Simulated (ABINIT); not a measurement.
# SnS (Cmcm) in ABINIT: a series of runs

One crystal, SnS, is run at these levels: PBE, LDA, PBEsol; tasks: single point.

All numbers are computed with ABINIT 10.8.3 (patched build); they aren't measurements. Logs are shortened: lines on timing, memory, paths and dates and some standing lists are left out, and cuts for length are marked. The log counts tension as positive stress, the text compression.

## 1. Starting point

The structure is orthorhombic, space group Cmcm (No. 63). The conventional cell has a = 4.148 Å, b = 11.480 Å, c = 4.177 Å, α = 90.00°, β = 90.00°, γ = 90.00°. Around Sn (site symmetry m2m) lie 5 S at 2.63 to 2.96 Å. Around S (site symmetry m2m) lie 5 Sn at 2.63 to 2.96 Å.

Measurements of this composition are mostly on another form, of space group No. 62.

## 2. Single point, PBE

Contents of run.abi:

```
pp_dirpath "./"
pseudos "Sn.GGA_PBE-JTH.xml, S.GGA_PBE-JTH.xml"

acell 3*1.0
rprim
     3.9192919825   -10.8470279554     0.0000000000
     3.9192919825    10.8470279554     0.0000000000
     0.0000000000     0.0000000000     7.8933860226
ntypat 2
znucl 50 16
natom 4
typat 1 1 2 2
xred
     0.1200000000     0.8800000000     0.7500000000
     0.8800000000     0.1200000000     0.2500000000
     0.3490000000     0.6510000000     0.7500000000
     0.6510000000     0.3490000000     0.2500000000
chkprim 0
chksymtnons 0
tolsym 1.0e-6

ecut 26.0
pawecutdg 48.0
pawxcdev 0

kptopt 1
ngkpt 7 7 7
nshiftk 1
shiftk 0.0 0.0 0.0

ixc 11

nband 24
occopt 3
tsmear 0.05 eV

nstep 100
tolvrs 1.0e-9

iomode 3
prtwf 0
prtden 0
prteig 0
prtebands 0
```

Potentials or basis: JTH PAW PBE v2.0.

Command:

```bash
$ abinit run.abi > log 2>&1
```

run.abo:

```text
.Version 10.8.3 of ABINIT
 Symmetries : space group Cm c m (# 63); Bravais oC (1-face-center ortho.)
================================================================================
 Values of the parameters that define the memory need of the present run
     intxc =       0    ionmov =       0      iscf =      17    lmnmax =      18
     lnmax =       6     mgfft =      54  mpssoang =       3    mqgrid =    3001
     natom =       4  nloc_mem =       2    nspden =       1   nspinor =       1
    nsppol =       1      nsym =       8    n1xccc =       1    ntypat =       2
    occopt =       3   xclevel =       2
       mpw =        4271          nfft =      116640          nkpt =          64
 PAW method is used; the additional fine FFT grid is defined by:
   mgfftf=        72    nfftf =    259200
================================================================================
================================================================================

--------------------------------------------------------------------------------
------------- Echo of variables that govern the present computation ------------
--------------------------------------------------------------------------------
 -outvars: echo values of preprocessed input variables --------
            acell      1.0000000000E+00  1.0000000000E+00  1.0000000000E+00 Bohr
              amu      1.18710000E+02  3.20660000E+01
          chkprim           0
      chksymtnons           0
             ecut      2.60000000E+01 Hartree
                       outvar_i_n : Printing only first  50 k-points.
              ixc          11
                       outvar_i_n : Printing only first  50 k-points.
         kptrlatt        7    0    0      0    7    0      0    0    7
          kptrlen      5.48700878E+01
            natom           4
            nband          24
            ngfft          54      54      40
          ngfftdg          72      72      50
             nkpt          64
            nstep         100
             nsym           8
           ntypat           2
                       prtocc : prtvol=0, do not print more k-points.
           occopt           3
        pawecutdg      4.80000000E+01 Hartree
         pawxcdev           0
           prtden           0
        prtebands           0
           prteig           0
            prtwf           0
            rprim      3.9192919825E+00 -1.0847027955E+01  0.0000000000E+00
                       3.9192919825E+00  1.0847027955E+01  0.0000000000E+00
                       0.0000000000E+00  0.0000000000E+00  7.8933860226E+00
          spgroup          63
           tolsym      1.00000000E-06
           tolvrs      1.00000000E-09
           tsmear      1.83746611E-03 Hartree
            typat      1  1  2  2
           useylm           1
                       outvars : Printing only first  50 k-points.
           xangst      2.0739999986E+00  4.3623999971E+00  3.1327499979E+00
                       2.0739999986E+00 -4.3623999971E+00  1.0442499993E+00
                       2.0739999986E+00  1.7334799988E+00  3.1327499979E+00
                       2.0739999986E+00 -1.7334799988E+00  1.0442499993E+00
            xcart      3.9192919825E+00  8.2437412461E+00  5.9200395170E+00
                       3.9192919825E+00 -8.2437412461E+00  1.9733465057E+00
                       3.9192919825E+00  3.2758024425E+00  5.9200395170E+00
                       3.9192919825E+00 -3.2758024425E+00  1.9733465057E+00
             xred      1.2000000000E-01  8.8000000000E-01  7.5000000000E-01
                       8.8000000000E-01  1.2000000000E-01  2.5000000000E-01
                       3.4900000000E-01  6.5100000000E-01  7.5000000000E-01
                       6.5100000000E-01  3.4900000000E-01  2.5000000000E-01
            znucl       50.00000   16.00000

================================================================================

 chkinp: Checking input parameters for consistency.

================================================================================
== DATASET  1 ==================================================================

--- !DatasetInfo
iteration_state: {dtset: 1, }
dimensions: {natom: 4, nkpt: 64, mband: 24, nsppol: 1, nspinor: 1, nspden: 1, mpw: 4271, }
cutoff_energies: {ecut:  26.0, pawecutdg:  48.0, }
electrons: {nelect:   4.00000000E+01, charge:   0.00000000E+00, occopt:   3.00000000E+00, tsmear:   1.83746611E-03, }
meta: {optdriver: 0, ionmov: 0, optcell: 0, iscf: 17, paral_kgb: 0, }
...

 Exchange-correlation functional for the present dataset will be:
  GGA: Perdew-Burke-Ernzerhof functional - ixc=11
  J.P.Perdew, K.Burke, M.Ernzerhof, PRL 77, 3865 (1996)

 Real(R)+Recip(G) space primitive vectors, cartesian coordinates (Bohr,Bohr^-1):
 R(1)=  3.9192920-10.8470280  0.0000000  G(1)=  0.1275741 -0.0460956  0.0000000
 R(2)=  3.9192920 10.8470280  0.0000000  G(2)=  0.1275741  0.0460956  0.0000000
 R(3)=  0.0000000  0.0000000  7.8933860  G(3)=  0.0000000  0.0000000  0.1266883
[... 89 lines left out ...]
- [ -3.97897670E-19,  -6.99938304E-04,   3.83767608E-29, ]
force_length_stats: {min:   6.99938304E-04, max:   7.85706284E-03, mean:   4.27850057E-03, }
...

 Integrated electronic density in atomic spheres:
 ------------------------------------------------
 Atom  Sphere_radius  Integrated_density
    1        2.51086         11.75023231
    2        2.51086         11.75023231
    3        1.90380          3.53085348
    4        1.90380          3.53085348

================================================================================

 ----iterations are completed or convergence reached----

 Mean square residual over all n,k,spin=   15.841E-07; max=  93.688E-05
 reduced coordinates (array xred) for    4 atoms
       0.120000000000      0.880000000000      0.750000000000
       0.880000000000      0.120000000000      0.250000000000
       0.349000000000      0.651000000000      0.750000000000
       0.651000000000      0.349000000000      0.250000000000
 rms dE/dt=  4.9400E-02; max dE/dt=  8.5226E-02; dE/dt below (all hartree)
    1      -0.085225780307      0.085225780307     -0.000000000000
    2       0.085225780307     -0.085225780307      0.000000000000
    3       0.007592250354     -0.007592250354      0.000000000000
    4      -0.007592250354      0.007592250354     -0.000000000000

 cartesian coordinates (angstrom) at end:
    1      2.07399999860681     4.36239999705983     3.13274999788985
    2      2.07399999860681    -4.36239999705983     1.04424999929662
    3      2.07399999860681     1.73347999883167     3.13274999788985
    4      2.07399999860681    -1.73347999883167     1.04424999929662

 cartesian forces (hartree/bohr) at end:
    1     -0.00000000000000    -0.00785706284316     0.00000000000000
    2      0.00000000000000     0.00785706284316    -0.00000000000000
    3     -0.00000000000000     0.00069993830431    -0.00000000000000
    4     -0.00000000000000    -0.00069993830431     0.00000000000000
 frms,max,avg= 3.2203351E-03 7.8570628E-03   0.000E+00  0.000E+00  0.000E+00 h/b

 cartesian forces (eV/Angstrom) at end:
    1     -0.00000000000000    -0.40402641596089     0.00000000000000
    2      0.00000000000000     0.40402641596089    -0.00000000000000
    3     -0.00000000000000     0.03599227473800    -0.00000000000000
    4     -0.00000000000000    -0.03599227473800     0.00000000000000
 frms,max,avg= 1.6559629E-01 4.0402642E-01   0.000E+00  0.000E+00  0.000E+00 e/A
 length scales=  1.000000000000  1.000000000000  1.000000000000 bohr
              =  0.529177210544  0.529177210544  0.529177210544 angstroms
 Fermi (or HOMO) energy (hartree) =   0.20789   Average Vxc (hartree)=  -0.35976
 Eigenvalues (hartree) for nkpt=  64  k points:
 kpt#   1, nband= 24, wtk=  0.00292, kpt=  0.0000  0.0000  0.0000 (reduced coord)
  -0.59023   -0.59015   -0.58932   -0.58912   -0.58910   -0.58828   -0.58764   -0.58736
  -0.58732   -0.58594   -0.29949   -0.23767   -0.02152   -0.01185    0.03001    0.06643
   0.08227    0.11309    0.13042    0.17324    0.33518    0.33667    0.34310    0.35475
      occupation numbers for kpt#   1
   2.00000    2.00000    2.00000    2.00000    2.00000    2.00000    2.00000    2.00000
   2.00000    2.00000    2.00000    2.00000    2.00000    2.00000    2.00000    2.00000
   2.00000    2.00000    2.00000    2.00000    0.00000    0.00000    0.00000    0.00000
 prteigrs : prtvol=0 or 1, do not print more k-points.

--- !EnergyTerms
iteration_state     : {dtset: 1, }
comment             : Components of total free energy in Hartree
kinetic             :  3.21898506772430E+01
hartree             :  5.48944367801636E+01
xc                  : -2.10816288134754E+01
Ewald energy        : -1.12436814349368E+02
psp_core            :  3.45158814045621E+00
local_psp           : -1.52647978829551E+02
PAW spherical_terms :  3.54915320008103E+01
internal            : -1.60139014393721E+02
'-kT*entropy'       : -2.01272693080041E-07
total_energy        : -1.60139014594994E+02
total_energy_eV     : -4.35760457919516E+03
...

--- !EnergyTermsDC
iteration_state     : {dtset: 1, }
comment             : '"Double-counting" decomposition of free energy'
band_energy         : -1.17154277523910E+01
Ewald energy        : -1.12436814349368E+02
psp_core            :  3.45158814045621E+00
xc_dc               : -5.93480555843700E+01
PAW spherical_terms :  1.99096945969260E+01
internal            : -1.60139014948747E+02
'-kT*entropy'       : -2.01272693080041E-07
total_energy_dc     : -1.60139015150019E+02
total_energy_dc_eV  : -4.35760459429818E+03
...

--- !EnergyTermsWithPAWCore
iteration_state     : {dtset: 1, }
comment             : 'Components of total free energy, including PAW core contributions'
Total energy        : -1.31531338579551E+04
Total energy DC     : -1.31531338585101E+04
Total energy (eV)   : -3.57915005753907E+05
Total energy DC (eV): -3.57915005769010E+05
...

 Cartesian components of stress tensor (hartree/bohr^3)
  sigma(1 1)=  7.17981476E-05  sigma(3 2)=  0.00000000E+00
  sigma(2 2)=  2.02471230E-05  sigma(3 1)=  0.00000000E+00
  sigma(3 3)=  7.09193888E-05  sigma(2 1)=  0.00000000E+00

-Cartesian components of stress tensor (GPa)         [Pressure= -1.5982E+00 GPa]
- sigma(1 1)=  2.11237443E+00  sigma(3 2)=  0.00000000E+00
- sigma(2 2)=  5.95690924E-01  sigma(3 1)=  0.00000000E+00
- sigma(3 3)=  2.08652045E+00  sigma(2 1)=  0.00000000E+00

== END DATASET(S) ==============================================================
================================================================================

 -outvars: echo values of variables after computation  --------
            acell      1.0000000000E+00  1.0000000000E+00  1.0000000000E+00 Bohr
           etotal     -1.6013901515E+02
            fcart     -1.0526350922E-18 -7.8570628432E-03  8.9545775293E-29
                       1.9378579762E-18  7.8570628432E-03 -6.3961268066E-29
                      -4.8732521404E-19  6.9993830431E-04 -6.3961268066E-29
                      -3.9789766995E-19 -6.9993830431E-04  3.8376760840E-29
            rprim      3.9192919825E+00 -1.0847027955E+01  0.0000000000E+00
                       3.9192919825E+00  1.0847027955E+01  0.0000000000E+00
                       0.0000000000E+00  0.0000000000E+00  7.8933860226E+00
           strten      7.1798147581E-05  2.0247122976E-05  7.0919388759E-05
                       0.0000000000E+00  0.0000000000E+00  0.0000000000E+00
           xangst      2.0739999986E+00  4.3623999971E+00  3.1327499979E+00
                       2.0739999986E+00 -4.3623999971E+00  1.0442499993E+00
                       2.0739999986E+00  1.7334799988E+00  3.1327499979E+00
                       2.0739999986E+00 -1.7334799988E+00  1.0442499993E+00
             xred      1.2000000000E-01  8.8000000000E-01  7.5000000000E-01
                       8.8000000000E-01  1.2000000000E-01  2.5000000000E-01
                       3.4900000000E-01  6.5100000000E-01  7.5000000000E-01
                       6.5100000000E-01  3.4900000000E-01  2.5000000000E-01
 Calculation completed.
```

Wall time 5 min (1 thread of Arm Neoverse V1, shared host); peak memory 0.34 GiB.

Results:

- Free energy: -4357.6046 eV
- Pressure: -1.6 GPa
- Largest force: 0.404 eV/Å
- Band gap on the k mesh: 0.84 eV, indirect (least direct gap 0.98 eV)
- Valence electrons inside the program's atomic spheres: Sn 11.75; S 3.53

Forces on the atoms (eV/Å):
```
Sn   0.000 -0.404  0.000
Sn   0.000  0.404  0.000
S    0.000  0.036  0.000
S    0.000 -0.036  0.000
```

Stress tensor (GPa, compression positive):
```
-2.11  0.00  0.00
 0.00 -0.60  0.00
 0.00  0.00 -2.09
```

Levels at points of the mesh, in eV from the valence-band top:
```tsv
k point	band 16	band 17	band 18	band 19	band 20	band 21	band 22	band 23	band 24
(0.00, 0.00, 0.00)	-3.45	-3.02	-2.18	-1.71	-0.54	3.87	3.91	4.08	4.40
```

Caveat: spin-orbit coupling is left out, which moves the levels of the heavy elements; an odd mesh through Γ misses points on the zone boundary, where band edges often lie; the cell was measured hot, at 905 K.

## 3. Single point, LDA

Changes to run.abi since step 2:

```diff
@@ -23,3 +23,2 @@
 pawecutdg 48.0
-pawxcdev 0
 
@@ -30,3 +29,3 @@
 
-ixc 11
+ixc 7
```

Potentials or basis: JTH PAW PBE v2.0.

Command:

```bash
$ abinit run.abi > log 2>&1
```

run.abo:

```text
.Version 10.8.3 of ABINIT
 Symmetries : space group Cm c m (# 63); Bravais oC (1-face-center ortho.)
================================================================================
 Values of the parameters that define the memory need of the present run
     intxc =       0    ionmov =       0      iscf =      17    lmnmax =      18
     lnmax =       6     mgfft =      54  mpssoang =       3    mqgrid =    3001
     natom =       4  nloc_mem =       2    nspden =       1   nspinor =       1
    nsppol =       1      nsym =       8    n1xccc =       1    ntypat =       2
    occopt =       3   xclevel =       1
       mpw =        4271          nfft =      116640          nkpt =          64
 PAW method is used; the additional fine FFT grid is defined by:
   mgfftf=        72    nfftf =    259200
================================================================================
================================================================================

--------------------------------------------------------------------------------
------------- Echo of variables that govern the present computation ------------
--------------------------------------------------------------------------------
 -outvars: echo values of preprocessed input variables --------
            acell      1.0000000000E+00  1.0000000000E+00  1.0000000000E+00 Bohr
              amu      1.18710000E+02  3.20660000E+01
          chkprim           0
      chksymtnons           0
             ecut      2.60000000E+01 Hartree
                       outvar_i_n : Printing only first  50 k-points.
              ixc           7
[... 251 lines left out ...]
Total energy DC (eV): -3.57561767492772E+05
...

 Cartesian components of stress tensor (hartree/bohr^3)
  sigma(1 1)=  2.17912103E-04  sigma(3 2)=  0.00000000E+00
  sigma(2 2)=  1.68633925E-04  sigma(3 1)=  0.00000000E+00
  sigma(3 3)=  2.18524265E-04  sigma(2 1)=  0.00000000E+00

-Cartesian components of stress tensor (GPa)         [Pressure= -5.9339E+00 GPa]
- sigma(1 1)=  6.41119542E+00  sigma(3 2)=  0.00000000E+00
- sigma(2 2)=  4.96138137E+00  sigma(3 1)=  0.00000000E+00
- sigma(3 3)=  6.42920583E+00  sigma(2 1)=  0.00000000E+00

== END DATASET(S) ==============================================================
================================================================================

 -outvars: echo values of variables after computation  --------
            acell      1.0000000000E+00  1.0000000000E+00  1.0000000000E+00 Bohr
           etotal     -1.6047195203E+02
            fcart     -1.2830356832E-18 -1.0417223351E-02  3.1980634033E-30
                       2.5796130037E-18  1.0417223351E-02 -3.1980634033E-30
                      -7.0182949258E-19  2.7587899152E-03 -0.0000000000E+00
                      -5.9474782790E-19 -2.7587899152E-03 -0.0000000000E+00
            rprim      3.9192919825E+00 -1.0847027955E+01  0.0000000000E+00
                       3.9192919825E+00  1.0847027955E+01  0.0000000000E+00
                       0.0000000000E+00  0.0000000000E+00  7.8933860226E+00
           strten      2.1791210298E-04  1.6863392512E-04  2.1852426464E-04
                       0.0000000000E+00  0.0000000000E+00  0.0000000000E+00
           xangst      2.0739999986E+00  4.3623999971E+00  3.1327499979E+00
                       2.0739999986E+00 -4.3623999971E+00  1.0442499993E+00
                       2.0739999986E+00  1.7334799988E+00  3.1327499979E+00
                       2.0739999986E+00 -1.7334799988E+00  1.0442499993E+00
             xred      1.2000000000E-01  8.8000000000E-01  7.5000000000E-01
                       8.8000000000E-01  1.2000000000E-01  2.5000000000E-01
                       3.4900000000E-01  6.5100000000E-01  7.5000000000E-01
                       6.5100000000E-01  3.4900000000E-01  2.5000000000E-01
 Calculation completed.
```

Run time: 4.8 min. Hardware: 1 thread of Arm Neoverse V1, shared host; peak memory 0.3 GiB.

What came out:

```yaml
Free_energy: -4366.6643 eV
Pressure: -5.9 GPa
Largest_force: 0.536 eV/Å
Band_gap_on_the_k_mesh: 0.80 eV, indirect (least direct gap 0.93 eV)
Valence_electrons_inside_the_program's_atomic_spheres: Sn 11.78; S 3.51
```

Forces on the atoms (eV/Å):
```
Sn   0.000 -0.536  0.000
Sn   0.000  0.536  0.000
S    0.000  0.142  0.000
S    0.000 -0.142  0.000
```

Caveat: the PAW data sets were made with another functional, which shifts forces and pressure a little; spin-orbit coupling is left out, which moves the levels of the heavy elements; an odd mesh through Γ misses points on the zone boundary, where band edges often lie; the cell was measured hot, at 905 K.

[end of part 1 of 2]
